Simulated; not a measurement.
**YOF: energy along a strain**

YOF, R-3m, a = 3.820 Å, c = 19.109 Å. The structure is a COD entry; whether it is the stable form wasn't checked. The program: PBE, PAW, 420 eV, Γ-centred 6×6×6 mesh on 6 atoms, Gaussian smearing 0.05 eV; no spin polarisation. Cell vectors (Å): 1.910 1.103 6.370; -1.910 1.103 6.370; 0.000 -2.205 6.370. The cell is strained by x per cent times the pattern (0 1 0 0 0 0) in the order xx yy zz yz xz xy (engineering shears), with fractional coordinates held. y is the free energy over the start, V0 = 13.412 Å³/atom.

| x (%) | y (meV/atom) |
| --- | --- |
| -4.00 | ? |
| -3.00 | 9.66 |
| -2.00 | 4.19 |
| -1.00 | 1.06 |
| 0.00 | 0.00 |
| 1.00 | 0.96 |
| 2.00 | 3.71 |
| 3.00 | 8.11 |
| 3.50 | 10.85 |
| 4.00 | 13.98 |

Q: Fit y = c2 x² + c3 x³ to the other rows, get the stiffness along the pattern, and predict the missing energy.

A: Least squares on the rows shown. y = 0.98763 x² − 0.028705 x³. The clamped-ion stiffness p·C·p = 2 × 9.876 eV × 160.2 / 13.412 Å³ = 236 GPa, which is C22 in these axes. At x = -4.00 the fit asked for gives 17.64 meV/atom. The run gave 17.67 meV/atom, so the fit is 0.03 meV/atom too low, within twice the rms miss on the fitted rows (0.02 meV/atom).

Cost: 10 runs of about 0.38 core-minutes in all, on AMD EPYC 9R45 (Zen 5) (shared hosts).